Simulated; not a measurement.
What is wrong with this input? (SnS2)

Intended: SnS2, PBE, plane waves and PAW. The input:

```yaml
crystal:
  lattice:
    - [3.6758468805, 0.0, 0.0]
    - [-1.8379234402, 3.1833767789, 0.0]
    - [0.0, 0.0, 12.33894862]
  atoms:
    - { symbol: Sn, position: [0.3333333333, 0.6666666667, 0.62501007] }
    - { symbol: Sn, position: [0.6666666667, 0.3333333333, 0.12501007] }
    - { symbol: S, position: [0.6666666667, 0.3333333333, 0.74340412] }
    - { symbol: S, position: [0.3333333333, 0.6666666667, 0.24340412] }
    - { symbol: S, position: [0.0, 0.0, 0.00658781] }
    - { symbol: S, position: [0.0, 0.0, 0.50658781] }
basis:
  ecutwfc: 420
kpoints:
  mp_grid: { grid: [12, 12, 4] }
hamiltonian:
  xc: hse
scf:
  occupations: { method: gaussian, width: 0.02 }
output:
  forces: true
  stress: true
  eigenvalues: true
```

Command:

```bash
dft run input.yaml --threads 1 --pin off --max-ram 2560MiB --backend cpu --events-out ev --progress --plain --runs-dir out
```

From the log:

```text
Error: YAML parse error: error: line 18 column 7: hamiltonian.xc: unknown variant `hse`, expected one of `lda`, `lda-pw`, `pw92`, `pbe`, `pbesol`, `rpbe`, `revpbe`, `blyp`, `pbe0`, `revpbe0`, `b3lyp`, `b3lyp5`, `hse06`, `wpbeh`, `hiss`, `lc_wpbe`, `cam_b3lyp`, `hf`, `r2scan`, `r2scanh`, `r2scan0`, `r2scan50`
  --> <input>:18:7
   |
16 |   mp_grid: { grid: [12, 12, 4] }
17 | hamiltonian:
18 |   xc: hse
   |       ^ hamiltonian.xc: unknown variant `hse`, expected one of `lda`, `lda-pw`, `pw92`, `pbe`, `pbesol`, `rpbe`, `revpbe`, `blyp`, `pbe0`, `revpbe0`, `b3lyp`, `b3lyp5`, `hse06`, `wpbeh`, `hiss`, `lc_wpbe`, `cam_b3lyp`, `hf`, `r2scan`, `r2scanh`, `r2scan0`, `r2scan50`
19 | scf:
20 |   occupations: { method: gaussian, width: 0.02 }
   |
```

Problem. What is the cause?
A. A cutoff far under the potentials' need
B. A cutoff meant in rydberg typed as eV
C. A functional's name that the program doesn't know
D. An SCF threshold too tight for the iterations allowed
E. A total moment locked at a wrong value

Solution. C. The name isn't in the program's list. The cure is a listed name.

The change to the input:

```diff
 hamiltonian:
-  xc: hse
+  xc: pbe
```

With the mended input the run converges and gives a pressure of 2.19 GPa, a largest force of 0.233 eV/Å, a gap on the mesh of 1.43 eV.

Time of the mended run: 51 s on 1 thread of Intel(R) Xeon(R) Processor @ 2.50GHz (Skylake/Cascade Lake) (shared host), peak memory 0.49 GiB.

This form isn't the usual stable structure of the compound.